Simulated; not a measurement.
## TiAu: the effect of functional

TiAu:

```
CELL_PARAMETERS angstrom
3.32226 0.00000 0.00000
0.00000 3.32226 0.00000
0.00000 0.00000 6.10292
ATOMIC_POSITIONS crystal
Au 0.50000 0.00000 0.63966
Au 0.00000 0.50000 0.36034
Ti 0.50000 0.00000 0.13550
Ti 0.00000 0.50000 0.86450
```

Measurements of this composition are mostly on another form, of space group No. 51.

Alike in all runs:

```yaml
Program: an electronic-structure code
Task: projected density of states
Potentials_or_basis: built-in PAW
k_mesh: 5 × 5 × 3
Occupations: fermi-dirac, width 0.05 eV
Spin: no spin polarisation
```

Question: One run gave: largest force 0.06 eV/Å. Which functional did it use?
A. PBE0
B. HSE06
C. PBEsol
D. r2SCAN
E. r2SCAN0

Answer: A.

```tsv
functional	cutoff	largest force (eV/Å)
LDA	420 eV	0.14
PBEsol	420 eV	0.09
r2SCAN	500 eV	0.10
HSE06	420 eV	0.11
PBE0	420 eV	0.06
r2SCAN0	500 eV	0.09
```

Caveats: all runs use coarse meshes; the PAW data sets come from PBE, with cores solved anew for the run's functional, which leaves a small shift of forces and pressure; the density of states is complete only up to the lowest level of the last band computed.

Not every run made on this cell is shown here.

Timing: 6 timed runs behind this (inputs of 4 atoms) took 2.3 to 40 s of wall time each (median 15 s), on 2 threads of Intel Xeon Platinum 8488C (Sapphire Rapids). Launch command: `dft run input.yaml --threads 2 --pin off --max-ram 5632MiB --backend cpu --events-out ev --progress --plain --runs-dir out`. The hosts were shared with other jobs. The program was a development build.
